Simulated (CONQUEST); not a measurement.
The system is Ag2O.

```
Ag O
1.0
     3.21547    0.00000    0.00000
     0.00000    4.98855    0.00000
     0.00000    0.00000    5.56935
Ag O
4 2
Direct
  0.00000 0.71262 0.66667
  0.50000 0.71262 0.16667
  0.00000 0.28738 0.33333
  0.50000 0.28738 0.83333
  0.00000 0.00000 0.00000
  0.50000 0.00000 0.50000
```

The cell comes from a database or a generator and needn't be the stable form of this composition.

| Item | Value |
| --- | --- |
| Program | CONQUEST 1.3 |
| Task | single point |
| Functional | PBE |
| Potentials or basis | PseudoDojo NC PBE, DZP, grid cutoff 150 Ha |
| k mesh | 8 × 6 × 5 |
| Occupations | fermi-dirac, width 0.05 eV |
| Spin | no spin polarisation |

On this cell: pressure 0.3 GPa; largest force 0.116 eV/Å; band gap on the k mesh none (metal or under the smearing width).

The same run follows on a disturbed copy (atoms moved at random, drawn with an rms of 0.05 Å):

```
Ag O
1.0
     3.21547    0.00000    0.00000
     0.00000    4.98855    0.00000
     0.00000    0.00000    5.56935
Ag O
4 2
Direct
  0.48129 0.70309 0.16527
  0.98129 0.70309 0.66527
  0.00058 0.28925 0.33654
  0.50058 0.28925 0.83654
  0.49452 0.01024 0.49760
  0.99452 0.01024 0.99760
```

Question: What changes?

Answer: The energy (extrapolated to zero smearing) moves by +11.9 meV/atom; pressure 0.2 GPa; largest force 0.698 eV/Å; band gap on the k mesh none (metal or under the smearing width).

Forces in eV/Å, atoms in the order of the input:
```
Ag   0.185  0.671  0.058
Ag   0.185  0.671  0.058
Ag  -0.183 -0.387 -0.096
Ag  -0.183 -0.387 -0.096
O    0.001 -0.283  0.013
O    0.001 -0.283  0.013
```

Stress tensor (GPa, compression positive):
```
-0.07  0.30 -0.26
 0.30  0.52  0.06
-0.26  0.06  0.14
```

The forces don't sum to zero, so they hold noise of the program's grid.

Caveats: the box holds several primitive cells, so bands are folded and the points are those of the box's own zone; the basis of atomic orbitals isn't converged, which shifts pressures, moduli and gaps.

Of two timed runs behind this (PBE single point), the shorter took 4.1 min of wall time and the longer 4.7 min, on one thread of Intel Xeon Platinum 8259CL (Skylake/Cascade Lake). Launch command: `OMP_NUM_THREADS=1 Conquest`. The hosts were shared, so the times are rough.
